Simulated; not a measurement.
Input for the program (plane-wave DFT, PAW):

```yaml
crystal:
  lattice:
    - [3.979, 0.0, 0.0]
    - [0.0, 3.979, 0.0]
    - [0.0, 0.0, 3.979]
  atoms:
    - { symbol: Mn, position: [0.0, 0.5, 0.5], spin: 3.22 }
    - { symbol: Mn, position: [0.5, 0.0, 0.5], spin: 3.22 }
    - { symbol: Mn, position: [0.5, 0.5, 0.0], spin: 3.22 }
    - { symbol: Pd, position: [0.0, 0.0, 0.0], spin: 0.46 }
    - { symbol: "N", position: [0.5, 0.5, 0.5] }
basis:
  ecutwfc: 420
kpoints:
  mp_grid: { grid: [8, 8, 8] }
hamiltonian:
  xc: pbe
  dispersion: d3bj
scf:
  occupations: { method: gaussian, width: 0.1 }
output:
  forces: true
  stress: true
  eigenvalues: true
  populations: true
magnetization:
  spin_polarized: true
relax:
  adjacent_minimum: "off"
  f_tol: 0.02
  max_steps: 70
  cell: { stress_tol: 0.1 }
```

Command:
```bash
dft run input.yaml --threads 2 --pin off --max-ram 5120MiB --backend cpu --events-out ev --progress --plain --runs-dir out
```

Theory: DFT PBE+D3(BJ), scalar-relativistic, plane waves, PAW.

Abridged output (final results; tables in files aren't shown):

```
SCF 6 converged in 12 iterations: F = -19056.155795 eV  dr2 = 7.80e-11
WARN: an SCF from ferrimagnetic starting moments (-3.22, 3.22, 3.22, 0.46, 0.00 Bohr magnetons, atom by atom) was not made, by what the run has read of turns of its moments that order reads lower: the deck asks for what bars it, or types moments that do (magnetization.spin_polarized, in the input reference, names some of the keys), or the run goes by scf.lower_state_search: light, the default, which as a rule tries one only behind a close that has lost an order of both signs, or on which an open d or half-filled 4f shell of a PAW file has lost a moment that was set nearer to Hund's than to what is left; or, under a Hubbard U, one that names an f shell that the input leaves bare beside given  ...
SCF converged after 12 iterations
Magnetization: 9.2008 μB (38.6004 up, 29.3996 down)
Absolute magnetization: 9.7178 μB (∫|ρ↑−ρ↓|, with the PAW one-centre terms)
Spin contamination: 0.1756 ħ² per cell (⟨S²⟩ above its minimum at these occupations)
Per-site moments (μB) at R_I (Å): [(2.59533447, 0.80236162), (2.59533447, 0.80236162), (2.59533447, 0.80236162), (0.42430300, 1.13471069), (-0.09750872, 0.80236162)]
Free energy (F): -19056.155795 eV
Harris-Foulkes:  -19056.155795 eV  (|F-HF|=7.28e-11)
Internal energy: -19056.141166 eV  (E = F + TS)
E sigma→0 (E₀):  -19056.148480 eV
Entropy (-TS):   -0.014629 eV (-2.926 meV/atom)
Fermi energy:    17.487508 eV
--- Per-component energies (eV) ---
  E_band       = -753.991858
  E_kinetic    = 1558.691692
  E_local      = -7327.146642  (includes V_loc(G=0)·N_el)
  E_nonlocal   = 994.616247
  E_hartree    = 2997.336392
  E_xc         = -570.293089
  E_vxc        = -725.342622  (∫ρ·V_xc dr)
  E_paw        = -7781.458905  (= ΣΔE_a)
  E_vpaw       = -1249.483609  (= ΣTr[D̂ρ^β])
  E_aug_tail   = 0.000300  (compensation charges beyond the density's cutoff)
  E_ewald      = -8926.122347
  E_disp       = -1.764814  (pairwise vdW)
  E_smearing   = -0.014629  (= −TS)
--- Forces (eV/Å), atoms counted from 1 ---
  atom   1  Mn     0.00000000     0.00000000     0.00000000
  atom   2  Mn     0.00000000     0.00000000     0.00000000
  atom   3  Mn     0.00000000     0.00000000     0.00000000
  atom   4  Pd     0.00000000     0.00000000     0.00000000
  atom   5  N      0.00000000     0.00000000     0.00000000
--- Stress (GPa, compression-positive) ---
       -0.075757       0.000000       0.000000
        0.000000      -0.075757       0.000000
        0.000000       0.000000      -0.075757
  P = ⅓ Tr σ = -0.0758 GPa (-0.758 kbar)
--- Band table (eV; the first three rows and the last of 70) ---
  k-point 0 ↑: bands = ["-67.1407", "-63.2454", "-63.2019", "-63.2019", "-32.8780", "-32.8780", "-32.8780", "-32.0921", "-32.0921", "-32.0921", "-31.9307", "-31.9307", "-31.9307", "-31.8891", "-31.8891", "-31.8891", "0.3714", "10.8442", "12.3889", "12.3889", "12.7798", "12.7798", "12.7798", "12.8797", "12.8797", "12.8797", "14.8025", "14.8025", "14.8025", "15.9153", "15.9153", "16.7127", "16.7127", "16.8307", "17.0228", "17.0228", "17.0228", "17.2653", "17.2653", "17.2653", "19.8337", "22.3337", "22.3337", "22.3337", "25.5079", "25.5079", "28.7896"]
  k-point 1 ↑: bands = ["-67.1407", "-63.2439", "-63.2034", "-63.2019", "-32.8770", "-32.8770", "-32.8766", "-32.0894", "-32.0894", "-32.0872", "-31.9318", "-31.9318", "-31.9310", "-31.8970", "-31.8919", "-31.8919", "0.4429", "10.9140", "12.2402", "12.4029", "12.4029", "12.4781", "12.6099", "12.9429", "13.2760", "13.2760", "14.7203", "14.8752", "14.8752", "15.9447", "15.9458", "16.6535", "16.7577", "16.7686", "17.0230", "17.0251", "17.0251", "17.0517", "17.0517", "17.2656", "19.9557", "21.6728", "22.6074", "22.6074", "25.5019", "26.2799", "28.3922"]
  k-point 2 ↑: bands = ["-67.1406", "-63.2399", "-63.2074", "-63.2019", "-32.8744", "-32.8744", "-32.8731", "-32.0825", "-32.0825", "-32.0729", "-31.9343", "-31.9343", "-31.9317", "-31.9184", "-31.8991", "-31.8991", "0.6244", "10.7357", "11.9538", "12.0511", "12.0511", "12.7140", "12.7868", "13.1250", "13.7154", "13.7154", "14.4922", "15.0181", "15.0181", "15.8098", "16.0276", "16.4458", "16.5713", "16.5713", "16.5882", "16.6475", "17.0234", "17.0398", "17.0398", "17.2663", "20.1714", "20.9001", "23.2442", "23.2442", "25.4902", "27.6236", "27.6298"]
  k-point 34 ↓: bands = ["-66.7285", "-59.9596", "-59.9596", "-59.9596", "-32.4563", "-32.4563", "-32.4563", "-29.4068", "-29.0806", "-29.0806", "-28.6726", "-28.6726", "-28.6726", "-28.5079", "-28.5079", "-28.5079", "1.9775", "10.0012", "10.0012", "10.0012", "14.1076", "14.1076", "14.1076", "14.4719", "15.1464", "15.1464", "17.4061", "17.4061", "17.4061", "17.9108", "17.9108", "17.9108", "18.7271", "18.7271", "18.7271", "19.6042", "19.6042", "20.0987", "20.0987", "20.0987", "21.7962", "21.7962", "21.7962", "24.2424", "27.0896", "28.0478", "28.0478"]
--- Relaxed structure (5 steps of the walk, 5 accepted, 1 SCFs on fresh bases) ---
  F+E_penalty+E_count = -19056.15579469 eV   max|allowed force component| = 1.441e-29 eV/Å   (the final SCF, on the basis selected at the relaxed cell)
  cell:  # Å, volume = 58.8747 Å³
    - [3.89023819, 0.0, 0.0]
    - [0.0, 3.89023819, 0.0]
    - [0.0, 0.0, 3.89023819]
  atoms:
    - { symbol: Mn, position: [0.0, 0.5, 0.5] }
    - { symbol: Mn, position: [0.5, 0.0, 0.5] }
    - { symbol: Mn, position: [0.5, 0.5, 0.0] }
    - { symbol: Pd, position: [0.0, 0.0, 0.0] }
    - { symbol: N, position: [0.5, 0.5, 0.5] }
--- Löwdin populations: 5 sites ---
  site symbol q [e]    m [muB]
     0     Mn     14.6266     3.0373
     1     Mn     14.6266     3.0373
     2     Mn     14.6266     3.0373
     3     Pd     17.3198     0.4498
     4      N      5.8044    -0.1274
  spilling = 0.014646 (of n_electrons = 68.000000)
```

The relaxation met its thresholds.

Time: 41 s on 2 threads of Arm Neoverse V2, with other jobs on the host, peak memory 0.48 GiB.

The state reached may not be the lowest one. The program reads another magnetic order as possibly lower. Moments started parallel, and an antiferromagnetic order may lie lower.